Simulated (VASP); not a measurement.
# ZrSe2 (P-3m1) in VASP: a series of runs, part 2 of 2

VASP 6.6.1. The steps go on from the part before.

## Step 4: Single point, HSE06

File POSCAR:

```
ZrSe2
1.0
    3.8065749958      0.0000000000      0.0000000000
   -1.9032874979      3.2965906478      0.0000000000
    0.0000000000      0.0000000000      6.8069326713
Zr Se
1 2
Direct
    0.0000000000      0.0000000000      0.0000000000
    0.6666666667      0.3333333333      0.7681954044
    0.3333333333      0.6666666667      0.2318045956
```

File INCAR.step1:

```
ALGO = Normal
EDIFF = 1E-5
ENCUT = 400
GGA = PE
GGA_COMPAT = False
ISIF = 2
ISMEAR = 0
LASPH = True
LCHARG = False
LREAL = False
LUSENCCL = False
LWAVE = True
NBANDS = 19
NELM = 120
PREC = Accurate
SIGMA = 0.01
```

File INCAR.step2:

```
ALGO = Normal
EDIFF = 1E-6
ENCUT = 400
GGA = PE
GGA_COMPAT = False
HFSCREEN = 0.2079
ISIF = 2
ISMEAR = 0
ISTART = 1
LASPH = True
LCHARG = False
LHFCALC = True
LREAL = False
LUSENCCL = False
LWAVE = False
NBANDS = 19
NELM = 120
PREC = Accurate
PRECFOCK = Normal
SIGMA = 0.01
```

File KPOINTS:

```
k-points
0
Gamma
  6 6 2
```

Potentials or basis: VASP PAW PBE potentials, release 64 (Zr_sv, Se).

On the command line:

```bash
$ cat potpaw_PBE.64/Zr_sv/POTCAR potpaw_PBE.64/Se/POTCAR > POTCAR
$ cp INCAR.step1 INCAR
$ mpirun -np 1 vasp_std > vasp.out
$ cp INCAR.step2 INCAR
$ mpirun -np 1 vasp_std > vasp.out
```

OUTCAR:

```text
EDIFF = 1E-6
   ENCUT = 400
   GGA = PE
   HFSCREEN = 0.2079
   ISIF = 2
   ISMEAR = 0
   ISTART = 1
   LASPH = True
   LHFCALC = True
   LREAL = False
   NELM = 120
   PREC = Accurate
   PRECFOCK = Normal

 ion  position               nearest neighbor table
   1  0.000  0.000  0.000-   2 2.71   3 2.71   2 2.71   3 2.71   2 2.71   3 2.71
   2  0.667  0.333  0.768-   1 2.71   1 2.71   1 2.71
   3  0.333  0.667  0.232-   1 2.71   1 2.71   1 2.71

  LATTYP: Found a hexagonal cell.
 ALAT       =     3.8065749958
 C/A-ratio  =     1.7882040099

  Lattice vectors:

 A1 = (   3.8065749958,   0.0000000000,   0.0000000000)
 A2 = (  -1.9032874979,   3.2965906478,   0.0000000000)
 A3 = (   0.0000000000,   0.0000000000,   6.8069326713)

Analysis of symmetry for initial positions (statically):
=====================================================================
 Subroutine PRICEL returns:
 Original cell was already a primitive cell.

 Routine SETGRP: Setting up the symmetry group for a
 hexagonal supercell.

 Subroutine GETGRP returns: Found 12 space group operations
 (whereof 12 operations were pure point group operations)
 out of a pool of 24 trial point group operations.

The static configuration has the point symmetry D_3d.

Analysis of symmetry for dynamics (positions and initial velocities):
=====================================================================
 Subroutine PRICEL returns:
 Original cell was already a primitive cell.

 Routine SETGRP: Setting up the symmetry group for a
 hexagonal supercell.

 Subroutine GETGRP returns: Found 12 space group operations
 (whereof 12 operations were pure point group operations)
 out of a pool of 24 trial point group operations.

[... 113 lines left out ...]
  Fermi-wavevector in a.u.,A,eV,Ry     =   1.072247  2.026254 15.642812  1.149714
  Thomas-Fermi vector in A             =   2.208012
   LORBIT       =      0    0 simple, 1 ext, 2 COOP (PROOUT), +10 PAW based schemes
   GGA     = PE    functional components
   LHFCALC =     T    Hartree Fock is set to
   PRECFOCK=normal    Normal, Fast or Accurate (Low or Medium for compatibility)
   ENCUT4O =  -1.0   cutoff for four orbital integrals eV
   NKREDX  =     1    reduce k-point grid by
   NKREDY  =     1    reduce k-point grid by
   NKREDZ  =     1    reduce k-point grid by
   AEXX    =    0.2500 exact exchange contribution
   HFSCREEN=    0.2079 screening length (either q_TF or 0.3 A-1)
   HFSCREENC=   0.2079 screening length for correlation (either q_TF or 0.3 A-1)
   ENCUTFOCK=  -1.0 apply spherical cutoff to Coloumb kernel
   IVDW    =     0    specifies the selected vdW correction
   LEPSILON=     F    determine dielectric tensor
   LRPA    =     F    only Hartree local field effects (RPA)
 non-spin polarized calculation
 Gauss-broadening in eV      SIGMA  =   0.01
  energy-cutoff  :      400.00
  volume of cell :       85.42
 maximum number of plane-waves:      1566
 NGX is ok and might be reduce to    28
  NGX = 20; NGY = 20; NGZ = 36

 number of electron      24.0000001 magnetization

 Free energy of the ion-electron system (eV)
  ---------------------------------------------------
  ext. energy  EPLUGINS =         0.00000000
  ---------------------------------------------------
  free energy    TOTEN  =       -23.34586780 eV

  energy without entropy =      -23.34586780  energy(sigma->0) =      -23.34586780

 E-fermi :   2.8950     XC(G=0):  -7.3970

 val. band max:        2.7855767041   @ k =   0.0000   0.0000   0.0000
 cond. band min:       3.8920967462   @ k =   0.5000   0.0000   0.5000
 fundamental gap:      1.1065200421
 Fermi energy:         2.8950486401

 k-point     1 :       0.0000    0.0000    0.0000
  band No.  band energies     occupation
      1     -50.2434      2.00000
      2     -26.8775      2.00000
      3     -26.7501      2.00000
      4     -26.7501      2.00000
      5     -11.4463      2.00000
      6     -10.3115      2.00000
[... 285 lines left out ...]
      6     -10.2189      2.00000
[... 11 lines left out ...]
     18      11.1902      0.00000
     19      11.1914      0.00000

------------------------ aborting loop because EDIFF is reached ----------------------------------------

  FORCE on cell =-STRESS in cart. coord.  units (eV):
  Direction    XX          YY          ZZ          XY          YZ          ZX
  --------------------------------------------------------------------------------------
  -------------------------------------------------------------------------------------
  Total       -0.6166427     -0.6166427     -0.8022780      0.0000000      0.0000000      0.0000000
  in kB      -11.5662703    -11.5662703    -15.0482024      0.0000000      0.0000000      0.0000000
  external PRESSURE =     -12.7269143 kB  Pullay stress =       0.0000000 kB

 VOLUME and BASIS-vectors are now :
 -----------------------------------------------------------------------------
  energy-cutoff  :      400.00
  volume of cell :       85.42
      direct lattice vectors                 reciprocal lattice vectors
     3.806574996  0.000000000  0.000000000     0.262703349  0.151671849 -0.000000000
    -1.903287498  3.296590648  0.000000000     0.000000000  0.303343699  0.000000000
     0.000000000  0.000000000  6.806932671     0.000000000 -0.000000000  0.146909048

 POSITION                                       TOTAL-FORCE (eV/Angst)
 -----------------------------------------------------------------------------------
      0.00000      0.00000      0.00000        -0.000000      0.000000      0.000000
      1.90329      1.09886      5.22905         0.000000      0.000000      0.252782
     -0.00000      2.19773      1.57788        -0.000000     -0.000000     -0.252782
 -----------------------------------------------------------------------------------
    total drift:                                0.000000     -0.000000      0.000001

  FREE ENERGIE OF THE ION-ELECTRON SYSTEM (eV)
  ---------------------------------------------------
  free  energy   TOTEN  =       -23.3458677982 eV

  energy  without entropy=      -23.3458677982  energy(sigma->0) =      -23.34586780
```

OSZICAR.step1:

```text
N       E                     dE             d eps       ncg     rms          rms(c)
DAV:   1     0.140778813077E+03    0.14078E+03   -0.99076E+03   540   0.929E+02
DAV:   2    -0.130855159275E+02   -0.15386E+03   -0.15049E+03   698   0.240E+02
DAV:   3    -0.210830340161E+02   -0.79975E+01   -0.79570E+01   858   0.495E+01
DAV:   4    -0.212867080846E+02   -0.20367E+00   -0.20331E+00   740   0.690E+00
DAV:   5    -0.212907257743E+02   -0.40177E-02   -0.40170E-02   742   0.902E-01    0.126E+01
DAV:   6    -0.196390546263E+02    0.16517E+01   -0.52390E+00   579   0.123E+01    0.499E+00
DAV:   7    -0.195811703150E+02    0.57884E-01   -0.41194E-01   630   0.346E+00    0.253E+00
DAV:   8    -0.195781897656E+02    0.29805E-02   -0.90496E-02   641   0.171E+00    0.446E-01
DAV:   9    -0.195793710291E+02   -0.11813E-02   -0.95560E-03   625   0.637E-01    0.249E-01
DAV:  10    -0.195797107784E+02   -0.33975E-03   -0.10619E-03   700   0.235E-01    0.883E-02
DAV:  11    -0.195797182796E+02   -0.75011E-05   -0.48043E-05   681   0.420E-02
   1 F= -.19579718E+02 E0= -.19579718E+02  d E =-.447813E-87
```

Run time: 2.2 min. Hardware: 1 × NVIDIA H100 80GB with 1 thread of AMD EPYC 7R13 (Zen 3), shared host; peak memory 1.2 GiB.

Results:

```
Free energy            : -23.3459 eV
Pressure               : -1.3 GPa
Largest force          : 0.253 eV/Å
Band gap on the k mesh : 1.11 eV (least direct gap 1.88 eV)
```

Forces in eV/Å, atoms in the order of the input:
```
Zr   0.000  0.000  0.000
Se   0.000  0.000  0.253
Se   0.000  0.000 -0.253
```

Levels at points of the mesh, in eV from the valence-band top:
| k point | band 9 | band 10 | band 11 | band 12 | band 13 | band 14 | band 15 | band 16 |
| --- | --- | --- | --- | --- | --- | --- | --- | --- |
| (0.00, 0.00, 0.00) | -2.81 | -0.48 | 0.00 | 0.00 | 1.88 | 1.88 | 2.41 | 5.26 |
| (0.50, 0.00, 0.00) | -2.76 | -2.69 | -1.97 | -1.29 | 1.25 | 3.52 | 3.91 | 5.79 |
| (0.00, 0.00, 0.50) | -2.80 | -1.79 | -0.06 | -0.06 | 1.87 | 1.87 | 2.77 | 5.42 |
| (0.50, 0.00, 0.50) | -2.75 | -2.74 | -1.36 | -1.17 | 1.11 | 3.52 | 3.90 | 5.51 |

Caveat: the k points lie up to 0.46 Å⁻¹ apart; the PAW data sets were made with another functional, which shifts forces and pressure a little; this functional lacks dispersion, which binds the layers, so the pressure and a relaxed spacing across them are unreliable. A k mesh can miss the band edges.

## Step 5: Summary

| level | cell | k mesh | cutoff (eV) | grid for exact exchange (PRECFOCK) | share of exact exchange | screening parameter | gap on the mesh (eV) | pressure (GPa) | largest force (eV/Å) |
| --- | --- | --- | --- | --- | --- | --- | --- | --- | --- |
| PBE | a = 3.807, b = 3.807, c = 6.807 Å, angles 90.0, 90.0, 120.0°, 3 atoms, atomic positions A | 6 × 6 × 4 | 500 | - | - | - | 0.42 | 0.1 | 0.02 |
| HF | a = 3.766, b = 3.766, c = 6.150 Å, angles 90.0, 90.0, 120.0°, 3 atoms, atomic positions B | 6 × 6 × 2 | 400 | Normal | 1 | - | 6.58 | 7.0 | 0.29 |
| HSE06 | a = 3.807, b = 3.807, c = 6.807 Å, angles 90.0, 90.0, 120.0°, 3 atoms, atomic positions A | 6 × 6 × 2 | 400 | Normal | 0.25 | 0.2079 1/Å | 1.11 | -1.3 | 0.25 |

Alike in all rows: task single point; potentials or basis VASP PAW PBE potentials, release 64 (Zr_sv, Se); no spin polarisation; smearing gaussian 0.01 eV.

Caveats: some runs use coarse meshes; this functional lacks dispersion, which binds the layers, so the pressure and a relaxed spacing across them are unreliable (at least some runs); the PAW data sets were made with another functional, which shifts forces and pressure a little (at least some runs).

Total energies depend on the potentials used, so only differences within one code and one set of settings carry meaning.
